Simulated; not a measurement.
This guess for GePt₂ is about to be relaxed.

```xyz
3
Lattice="1.9651 -2.9615 0.0000 1.9651 2.9615 0.0000 0.0000 0.0000 4.3452" Properties=species:S:1:pos:R:3 pbc="T T T"
Ge    0.0000    0.0000    0.0000
Pt    0.0000    0.0000    2.1726
Pt    1.9651    0.0000    0.0000
```

Method: DFT PBE, scalar-relativistic, plane waves, PAW. Cutoff 420 eV, Gaussian smearing, Γ-centred meshes. Cell and atoms relax first on a coarse mesh and then on a finer one. In between, the cell is made exact in the group found at 0.06 Å. In metals the finer mesh still leaves noise of several meV/atom or more. The steps can't lower the symmetry of their start. No spin polarisation.

A guess keeps its type if space group and coordination stay and the shape of the cell changes little (axis ratios within about 15 %, angles within 6°); the volume may change.

Task: Will the relaxed cell still be of the starting type?

Result: It doesn't keep its type. The symmetry goes from Cmmm (No. 65) to P4/mmm (No. 123). The volume per atom grows by 15.4 %, from 16.9 to 19.5 Å³. The shortest distance goes from 1.97 Å (Ge–Pt) to 2.40 Å (Ge–Pt). Counting neighbours within 15 % of an atom's shortest distance, the start has Ge 4, Pt 2 and the end Ge 6, Pt 2/4. In detail, at the end Ge has 6 Pt at 2.40–2.46 Å; Pt on its first site is surrounded by 2 Ge at 2.40 Å; around Pt on its second site lie 4 Ge at 2.46 Å.

```
Ge Pt
1.0
     3.48461    0.00000    0.00000
     0.00000    3.48461    0.00000
     0.00000    0.00000    4.80571
Ge Pt
1 2
Direct
  0.00000 0.00000 0.00000
  0.00000 0.00000 0.50000
  0.50000 0.50000 0.00000
```

The zero of energy is the elements' standard structures at the same level; no fitted shifts are applied.

Task: At what energy does it end?

Result: +0.37 eV/atom. It can't be a ground state, since the elements alone are lower.

The last run used a 14×14×10 mesh (in the run's order of axes) for its 3-atom cell and Gaussian smearing of 0.10 eV. These runs have no spin–orbit coupling, which can matter for Pt. A structure relaxed within its symmetry needn't be a true minimum. Another cell of GePt2 relaxed alike, in P-62m (a Materials Project cell), lies 0.72 eV/atom lower, so this cell isn't the stable form at this level.

In counts of neighbours, a slash parts the counts of unlike sites.

Wall-clock times, where recorded: PBE single point (3 atoms), 4.3 s; PBE cell relaxation (3 runs, 3 to 9 atoms), 41 s to 6 min each. They ran on one thread of Intel Xeon at 2.7 GHz. Launch command: `dft run input.yaml --threads 1 --pin off --max-ram 2560MiB --backend cpu --events-out ev --progress --plain --runs-dir out`. This isn't a like-for-like benchmark. The hosts were shared with other jobs. The program was a development build.
